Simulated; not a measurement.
SnS:

```
Sn S
1.0
     0.00000    2.90000    2.90000
     2.90000    0.00000    2.90000
     2.90000    2.90000    0.00000
Sn S
1 1
Cartesian
  2.9000 2.9000 2.9000
  0.0000 0.0000 0.0000
```

Measurements of this composition are mostly on another form, of space group No. 62.

Base run:

```yaml
Program: an electronic-structure code
Functional: BLYP
Potentials_or_basis: built-in PAW
Cutoff: "420 eV (not typed: the program's choice for these potentials)"
k_mesh: 8 × 8 × 8
Occupations: fermi-dirac, width 0.05 eV
Spin: no spin polarisation
```

Its results: pressure 5.6 GPa.

**Question.** After a change of settings the same cell gave: pressure -1.8 GPa. Which change was it?
A. functional from BLYP to r2SCAN; cutoff from 420 eV (not typed: the program's choice for these potentials) to 500 eV (not typed: the program's choice for these potentials)
B. functional from BLYP to PBEsol
C. functional from BLYP to revPBE
D. functional from BLYP to RPBE

**Answer.** B.

PBEsol binds more tightly than BLYP, so the same cell stands under less pressure.

Caveats: the PAW data sets come from PBE, with cores solved anew for the run's functional, which leaves a small shift of forces and pressure.

Runs at the PBE level aren't shown here.

Timing: 6 timed runs behind this (inputs of 2 atoms) took 2.1 to 81 s of wall time each (median 2.3 s), on 2 threads of Arm Neoverse V1. Of these: revPBE band structure, 2.1 s; BLYP band structure, 2.2 s; PBEsol band structure, 2.3 s; r2SCAN band structure, 6.7 s. The times give a sense of scale, and aren't a controlled comparison. The hosts were shared with other jobs. The program was a development build.
